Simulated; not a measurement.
# YSb (Fm-3m): a series of runs

One crystal, YSb, is run at these levels: PBEsol; tasks: single point.

All numbers are computed with an electronic-structure code; they aren't measurements. Logs are shortened: lines on timing, memory, paths and dates and some standing lists are left out, and cuts for length are marked.

## 1. Starting point

Symmetry: Fm-3m, No. 225, cubic system. Conventional cell: a = 6.190 Å, b = 6.190 Å, c = 6.190 Å, α = 90.00°, β = 90.00°, γ = 90.00°. Sb (site symmetry m-3m) is surrounded by 6 Y at 3.10 Å. Y (site symmetry m-3m) has 6 Sb at 3.10 Å as nearest neighbours.

## 2. Single point, PBEsol, 27.87 Å³/atom (volume scaled by 0.94)

Contents of input.yaml:

```yaml
crystal:
  lattice:
    - [0.0, 3.0318190065, 3.0318190065]
    - [3.0318190065, 0.0, 3.0318190065]
    - [3.0318190065, 3.0318190065, 0.0]
  atoms:
    - { symbol: Sb, position: [0.0, 0.0, 0.0] }
    - { symbol: "Y", position: [0.5, 0.5, 0.5] }
kpoints:
  mp_grid: { grid: [8, 8, 8] }
scf:
  occupations: { method: fermi_dirac, width: 0.05 }
hamiltonian:
  xc: pbesol
  pseudopotentials: { kind: all_electron, lapw: { basis_error: 0.0005 } }
output:
  forces: true
  stress: true
  eigenvalues: true
```

Potentials or basis: all-electron LAPW, scalar-relativistic.

Run with:

```
$ dft run input.yaml --threads 1 --pin off --max-ram 3072MiB --backend cpu --events-out ev --progress --plain --runs-dir out
```

Log:

```text
Warning: RAYON_NUM_THREADS=1 ignored (pool sized by the plan → 1); use --threads N
LAPW: plane waves up to 7.371 Å⁻¹, error target 5.0e-4 eV per atom; small_component_spin mean_spin; Y in spheres of 1.472 Å, 27 of its electrons in bands, Dirac shells []; Sb in spheres of 1.560 Å, 23 of its electrons in bands, Dirac shells [] (how accurate: hamiltonian.pseudopotentials.lapw.basis_error, Limitations)
Engine: dft, x86_64-unknown-linux-gnu
Pseudopotentials: kind: all_electron
Pseudopotential: Sb, LAPW, valence charge 23, lapw/all_electron/scalar/gaussian/Sb, Koelling and Harmon's equation, gaussian nucleus
Pseudopotential: Y, LAPW, valence charge 27, lapw/all_electron/scalar/gaussian/Y, Koelling and Harmon's equation, gaussian nucleus
Functional definition: PBEsol
  exchange = pbesol_x
  correlation = pbesol_c
Crystal: 2 atoms, lattice volume = 55.737 Å³
Basis set: ecut = 207.02792845378278 eV, 339 PW (Γ), exchange–correlation at level 2
Bands: 30, of which v1, the nominal top of the filled ones, is band 25 counted from 1 (24 counted from 0)
Symmetry: 48 space group operations
Space group: Fm-3m (ITA 225), of the structure as read, at distance tolerance 3.8e-5 Å
k-points: 29 of 512
Non-local potential: Sb, projectors of the file, none
Non-local potential: Y, projectors of the file, none
Initial density: superposition of atomic densities (chi_scale 0.1, normalization cell, long waves kept (reshape's long-wave potential 0.00 eV rms))
Initial wavefunctions: plane waves of lowest kinetic energy (no species holds an atomic orbital)
Functional: x = pbesol(κ = 0.804, μ = 0.12345679012345678), c = pbesol(β = 0.046)
iter 1 solved again at ethr=8.17e-4 eV; its pass at ethr=1.00e-1 eV (dr2=4.08e-1 eV) is discarded
SCF iter   1: F=—  HF=-268360.065472 eV  |F-HF|=—  |Δ(HF+E_count)|=         —  Δρ=1.92e-2  dr2=4.08e-1  ethr=8.17e-4  ⟨swp⟩=2.4  Hψ=5221  notcnv=0
preconditioner: auto → none  [insulator: Δε(μ)=0.305 eV  Ē_g=7.337 eV  σ=0.050 eV  W_gap=0.59  n_scr=14 (ndim 8)  ℏωp=14.1 eV  f_vac=0.000  D(μ)=0.31/eV (n_scr^D=0)  ε∞_Penn≈4.7]
iter 2 solved again at ethr=2.51e-5 eV; its pass at ethr=8.17e-4 eV (dr2=1.26e-2 eV) is discarded
SCF iter   2: F=—  HF=-268359.966543 eV  |F-HF|=—  |Δ(HF+E_count)|=   9.89e-2  Δρ=5.47e-3  dr2=1.26e-2  ethr=2.51e-5  ⟨swp⟩=2.0  Hψ=4555  notcnv=0
SCF iter   3: F=—  HF=-268359.963543 eV  |F-HF|=—  |Δ(HF+E_count)|=         —  Δρ=3.36e-3  dr2=9.15e-3  ethr=2.51e-5  ⟨swp⟩=2.0  Hψ=2688  notcnv=0
the basis was enlarged: its passes take 185.7 KiB over the memory plan, 1 of 1 planned eigensolver slots
SCF iter   4: F=—  HF=-268359.963953 eV  |F-HF|=—  |Δ(HF+E_count)|=   4.10e-4  Δρ=4.09e-4  dr2=4.88e-5  ethr=1.83e-5  ⟨swp⟩=2.0  Hψ=2640  notcnv=0
SCF iter   5: F=—  HF=-268359.963916 eV  |F-HF|=—  |Δ(HF+E_count)|=   3.76e-5  Δρ=6.18e-5  dr2=1.05e-6  ethr=9.77e-8  ⟨swp⟩=3.0  Hψ=2709  notcnv=0
SCF iter   6: F=—  HF=-268359.963917 eV  |F-HF|=—  |Δ(HF+E_count)|=   1.64e-6  Δρ=1.24e-5  dr2=6.17e-8  ethr=2.09e-9  ⟨swp⟩=3.0  Hψ=2723  notcnv=0
SCF iter   7: F=-268359.963917 eV  HF=-268359.963917 eV  |F-HF|=1.98e-9  |Δ(HF+E_count)|=   9.58e-8  Δρ=1.67e-6  dr2=1.17e-9  ethr=1.23e-10  ⟨swp⟩=3.0  Hψ=2721  notcnv=0
SCF 1 converged in 7 iterations: F = -268359.963917 eV  dr2 = 1.17e-9
SCF converged after 7 iterations
Free energy (F): -268359.963917 eV
Harris-Foulkes:  -268359.963917 eV  (|F-HF|=1.98e-9)
Internal energy: -268359.960747 eV  (E = F + TS)
E sigma→0 (E₀):  -268359.962332 eV
Entropy (-TS):   -0.003170 eV (-1.585 meV/atom)
Fermi energy:    12.980496 eV
--- Per-component energies (eV) ---
  E_band       = -3884.043486
  E_kinetic    = 280716.602037
  E_xc         = -7499.243012
  E_electrostatic = -541577.319772  (all electrons and nuclei)
  E_smearing   = -0.003170  (= −TS)
  E_closure    = 0.000000  (closes the sum)
  E_atoms      = -268348.044920  (free atoms, spherical and without spin; not in F)
  Σ components = -268359.963917   (vs F -268359.963917, Δ=0.00e0)
  Basis errors (estimates in eV, not in F): energy 1.6e-4 per atom: plane waves 1.4e-4 (7.6e-5 summed), levels above the bands 5.1e-41, relativity 1.0e-8, radial functions 1.5e-5, core shells 5.1e-7; eigenvalues (radial functions only) 7.1e-7; not estimated: angular momenta, meshes, grids; target (lapw.basis_error) 5.0e-4; muffin-tin radii Y 1.472 Å, Sb 1.560 Å
--- Forces (eV/Å), atoms counted from 1 ---
  atom   1  Sb     0.00000000    -0.00000000    -0.00000000
  atom   2  Y     -0.00000000     0.00000000     0.00000000
  max |Σ_I F_I| component: 3.09e-30 eV/Å
--- Stress (GPa, compression-positive) ---
        1.865930       0.000000      -0.000000
        0.000000       1.865930       0.000000
       -0.000000       0.000000       1.865930
  P = ⅓ Tr σ = 1.8659 GPa (18.659 kbar)
--- Band table (eV; the first three rows and the last of 29) ---
  k-point 0: bands = ["-267.7839", "-267.7839", "-267.7839", "-132.6596", "-132.6596", "-132.6596", "-132.6479", "-132.6479", "-129.9825", "-83.0097", "-83.0097", "-83.0097", "-29.5551", "-14.9751", "-14.9751", "-14.9362", "-14.9362", "-14.9362", "-9.5645", "-9.5645", "-9.5645", "2.8877", "13.8396", "13.8396", "13.8396", "14.0594", "14.0594", "14.0594", "14.7679", "14.7679"]
  k-point 1: bands = ["-267.7839", "-267.7839", "-267.7839", "-132.6596", "-132.6596", "-132.6596", "-132.6479", "-132.6479", "-129.9825", "-83.0097", "-83.0097", "-83.0097", "-29.5540", "-14.9765", "-14.9765", "-14.9361", "-14.9356", "-14.9356", "-9.5848", "-9.5626", "-9.5626", "3.0676", "12.3502", "12.8546", "12.8546", "14.3417", "14.3417", "14.6206", "15.9292", "15.9292"]
  k-point 2: bands = ["-267.7839", "-267.7839", "-267.7839", "-132.6596", "-132.6596", "-132.6596", "-132.6479", "-132.6479", "-129.9825", "-83.0097", "-83.0097", "-83.0097", "-29.5515", "-14.9800", "-14.9800", "-14.9358", "-14.9342", "-14.9342", "-9.6331", "-9.5581", "-9.5581", "3.5600", "10.5948", "11.9041", "11.9041", "14.8712", "14.8712", "14.8852", "17.6357", "17.6357"]
  k-point 28: bands = ["-267.7839", "-267.7839", "-267.7839", "-132.6596", "-132.6596", "-132.6596", "-132.6479", "-132.6479", "-129.9825", "-83.0097", "-83.0097", "-83.0097", "-29.5463", "-14.9798", "-14.9715", "-14.9339", "-14.9339", "-14.9287", "-9.6405", "-9.6405", "-9.5978", "4.3891", "10.4840", "10.4840", "10.6686", "15.4143", "15.4143", "15.9748", "16.7667", "17.3238"]
```

Run time: 9.7 s. Hardware: 1 thread of Intel Xeon Platinum 8375C at 2.90GHz (Ice Lake), shared host; peak memory 0.34 GiB.

Results:

```
Free energy            : -268359.9639 eV
Pressure               : 1.9 GPa
Band gap on the k mesh : none (metal or under the smearing width)
```

## 3. Single point, PBEsol, 28.46 Å³/atom (volume scaled by 0.96)

Edit input.yaml of step 2 so:

```diff
@@ -2,5 +2,5 @@
   lattice:
-    - [0.0, 3.0318190065, 3.0318190065]
-    - [3.0318190065, 0.0, 3.0318190065]
-    - [3.0318190065, 3.0318190065, 0.0]
+    - [0.0, 3.053170548, 3.053170548]
+    - [3.053170548, 0.0, 3.053170548]
+    - [3.053170548, 3.053170548, 0.0]
   atoms:
```

Potentials or basis: all-electron LAPW, scalar-relativistic.

Run with:

```
$ dft run input.yaml --threads 1 --pin off --max-ram 3072MiB --backend cpu --events-out ev --progress --plain --runs-dir out
```

Wall time 9.5 s (1 thread of Intel Xeon Platinum 8375C at 2.90GHz (Ice Lake), shared host); peak memory 0.34 GiB.

Results (log left out):

| Item | Value |
| --- | --- |
| Free energy | -268359.9722 eV |
| Pressure | 0.4 GPa |
| Band gap on the k mesh | none (metal or under the smearing width) |

## 4. Single point, PBEsol, 29.05 Å³/atom (volume scaled by 0.98)

Edit input.yaml of step 3 so:

```diff
@@ -2,5 +2,5 @@
   lattice:
-    - [0.0, 3.053170548, 3.053170548]
-    - [3.053170548, 0.0, 3.053170548]
-    - [3.053170548, 3.053170548, 0.0]
+    - [0.0, 3.074227562, 3.074227562]
+    - [3.074227562, 0.0, 3.074227562]
+    - [3.074227562, 3.074227562, 0.0]
   atoms:
```

Run with:

```
$ dft run input.yaml --threads 1 --pin off --max-ram 3072MiB --backend cpu --events-out ev --progress --plain --runs-dir out
```

Wall time 11 s (1 thread of Intel Xeon Platinum 8375C at 2.90GHz (Ice Lake), shared host); peak memory 0.34 GiB.

The run converged. Its results:

- Free energy: -268359.9701 eV
- Pressure: -0.9 GPa
- Band gap on the k mesh: none (metal or under the smearing width)

## 5. Single point, PBEsol, 29.65 Å³/atom

Edit input.yaml of step 4 so:

```diff
@@ -2,5 +2,5 @@
   lattice:
-    - [0.0, 3.074227562, 3.074227562]
-    - [3.074227562, 0.0, 3.074227562]
-    - [3.074227562, 3.074227562, 0.0]
+    - [0.0, 3.095, 3.095]
+    - [3.095, 0.0, 3.095]
+    - [3.095, 3.095, 0.0]
   atoms:
```

Run with:

```
$ dft run input.yaml --threads 1 --pin off --max-ram 3072MiB --backend cpu --events-out ev --progress --plain --runs-dir out
```

Run time: 11 s. Hardware: 1 thread of Intel Xeon Platinum 8375C at 2.90GHz (Ice Lake), shared host; peak memory 0.34 GiB.

Results (log left out):

```yaml
Free_energy: -268359.9586 eV
Pressure: -2.1 GPa
Band_gap_on_the_k_mesh: none (metal or under the smearing width)
```

## 6. Single point, PBEsol, 30.24 Å³/atom (volume scaled by 1.02)

Edit input.yaml of step 5 so:

```diff
@@ -2,5 +2,5 @@
   lattice:
-    - [0.0, 3.095, 3.095]
-    - [3.095, 0.0, 3.095]
-    - [3.095, 3.095, 0.0]
+    - [0.0, 3.1154972861, 3.1154972861]
+    - [3.1154972861, 0.0, 3.1154972861]
+    - [3.1154972861, 3.1154972861, 0.0]
   atoms:
```

Potentials or basis: all-electron LAPW, scalar-relativistic.

Run with:

```
$ dft run input.yaml --threads 1 --pin off --max-ram 3072MiB --backend cpu --events-out ev --progress --plain --runs-dir out
```

Run time: 9.9 s. Hardware: 1 thread of Intel Xeon Platinum 8375C at 2.90GHz (Ice Lake), shared host; peak memory 0.34 GiB.

It converged, with:

| Quantity | Value |
| --- | --- |
| Free energy | -268359.9388 eV |
| Pressure | -3.2 GPa |
| Band gap on the k mesh | none (metal or under the smearing width) |

## 7. Single point, PBEsol, 30.83 Å³/atom (volume scaled by 1.04)

Edit input.yaml of step 6 so:

```diff
@@ -2,5 +2,5 @@
   lattice:
-    - [0.0, 3.1154972861, 3.1154972861]
-    - [3.1154972861, 0.0, 3.1154972861]
-    - [3.1154972861, 3.1154972861, 0.0]
+    - [0.0, 3.1357283548, 3.1357283548]
+    - [3.1357283548, 0.0, 3.1357283548]
+    - [3.1357283548, 3.1357283548, 0.0]
   atoms:
```

Run with:

```
$ dft run input.yaml --threads 1 --pin off --max-ram 3072MiB --backend cpu --events-out ev --progress --plain --runs-dir out
```

It took 11 s on 1 thread of Intel Xeon Platinum 8375C at 2.90GHz (Ice Lake), shared host; peak memory 0.34 GiB.

Results (log left out):

```yaml
Free_energy: -268359.9112 eV
Pressure: -4.2 GPa
Band_gap_on_the_k_mesh: none (metal or under the smearing width)
```

## 8. Single point, PBEsol, 31.43 Å³/atom (volume scaled by 1.06)

Edit input.yaml of step 7 so:

```diff
@@ -2,5 +2,5 @@
   lattice:
-    - [0.0, 3.1357283548, 3.1357283548]
-    - [3.1357283548, 0.0, 3.1357283548]
-    - [3.1357283548, 3.1357283548, 0.0]
+    - [0.0, 3.1557016854, 3.1557016854]
+    - [3.1557016854, 0.0, 3.1557016854]
+    - [3.1557016854, 3.1557016854, 0.0]
   atoms:
```

Run with:

```
$ dft run input.yaml --threads 1 --pin off --max-ram 3072MiB --backend cpu --events-out ev --progress --plain --runs-dir out
```

Run time: 9.9 s. Hardware: 1 thread of Intel Xeon Platinum 8375C at 2.90GHz (Ice Lake), shared host; peak memory 0.33 GiB.

The run converged. Its results:

```yaml
Free_energy: -268359.8769 eV
Pressure: -5.1 GPa
Band_gap_on_the_k_mesh: none (metal or under the smearing width)
```
